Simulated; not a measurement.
Write an ASE script for the program that does the following.

```
Task                : ladder of functionals
Functional          : LDA
Potentials or basis : built-in PAW
Cutoff              : 420 eV
Density cutoff      : 1680 eV
k mesh              : 7 × 7 × 6
Occupations         : gaussian, width 0.01 eV
Spin                : collinear spin, antiferromagnetic start
Starting moments    : [1.0, -1.0] μB
Hubbard terms       : Ni d U = 1 eV, Ti d U = 6.2 eV
Driver              : chain
Hubbard projectors  : atomic
Double counting     : fll
```

The structure of TiNi lies in TiNi.cif:

```cif
data_TiNi
_cell_length_a 2.73580300
_cell_length_b 2.73580300
_cell_length_c 3.58141000
_cell_angle_alpha 90.00000000
_cell_angle_beta 90.00000000
_cell_angle_gamma 90.00000000
_space_group_name_H-M_alt 'P1'
_space_group_name_Hall 'P 1'
_space_group_IT_number 1
loop_
_space_group_symop_operation_xyz
'x,y,z'
loop_
_atom_site_label
_atom_site_type_symbol
_atom_site_symmetry_multiplicity
_atom_site_Wyckoff_symbol
_atom_site_fract_x
_atom_site_fract_y
_atom_site_fract_z
_atom_site_occupancy
Ni1 Ni 1 a -0.0035780000 -0.0076470000 0.0031420000 1
Ti1 Ti 1 a 0.5126050000 0.5015620000 0.4948910000 1
```

The cell comes from a database or a generator and needn't be the stable form of this composition.

The cell isn't the ideal one: atoms moved at random, drawn with an rms of 0.05 Å.

The input as run:

run.py

```python
import json

import ase.io
import numpy as np

import dft as az

atoms = ase.io.read("TiNi.cif")
atoms.info.pop("occupancy", None)
atoms.set_initial_magnetic_moments([1.0, -1.0])

calculation = (
    az.Crystal.from_ase(atoms)
    .calculation()
    .kpoints(7, 7, 6)
    .functional("lda")
    .pseudopotentials(kind="paw")
    .hubbard(projectors="atomic", double_counting="fll")
    .hubbard("Ni", "d", u_eff=1.0)
    .hubbard("Ti", "d", u_eff=6.2)
    .spin("collinear")
    .occupations(method="gaussian", width=0.01)
    .density()
    .potential()
    .output_files(volumetric_format="npy")
    .electron_localization_function()
    .xc_energy_on_converged_density(("pbe", "pbesol", "rpbe", "revpbe", "blyp", "r2scan"))
    .forces()
    .stress()
    .band_table(publish=True)
)
outcome = calculation.run(threads=2, events_out="events.jsonl")

report = outcome.report
for line in open("events.jsonl"):
    event = json.loads(line)
    if event["event"] == "scf_iter":
        d = event["data"]
        print(f"SCF {d['iter']:3d}  HF = {d['harris_foulkes_ev']:.6f} eV  dr2 = {d['dr2_ev']:.2e} eV")
    elif event["event"] in ("relax_step", "md_step"):
        d = event["data"]
        print(f"{event['event']} {d['step']:3d}  E = {d['lagrangian_ev']:.6f} eV")
np.set_printoptions(precision=5, suppress=True, linewidth=110)
print("converged:", report["converged"], "after", report["n_iterations"], "iterations")
print(f"free energy {report['free_energy_ev']:.6f} eV, Fermi level {report['fermi_energy_ev']:.4f} eV")
for key in ("band_edges_ev", "magnetization_mub", "site_moments_mub", "site_moments_nc_mub", "forces_ev_ang",
                "stress_gpa", "kpoints_frac", "eigenvalues_ev"):
    if report.get(key) is not None:
        print(key, np.array(report[key]), sep="\n")
```

Potentials or basis: built-in PAW.

Launch:

```sh
$ python run.py
```

Results of the run:

| Quantity | Value |
| --- | --- |
| Pressure | 11.5 GPa |
| Largest force | 0.277 eV/Å |
| Band gap on the k mesh | 0.08 eV |
| Net moment | -2.01 μB per cell |
| Absolute moment | 2.44 μB per cell |
| Site moments | Ni +0.15; Ti -1.58 μB |

Caveat: the magnetic or orbital state may not be the lowest; odd divisions of the mesh miss points on the zone boundary, where band edges often lie, so the gap on the mesh can be too wide; the U is typed as a test and isn't derived for this compound; the starting moments weren't kept.

It took 55 s on 2 threads of Arm Neoverse V1, with other jobs on the host, peak memory 0.91 GiB.
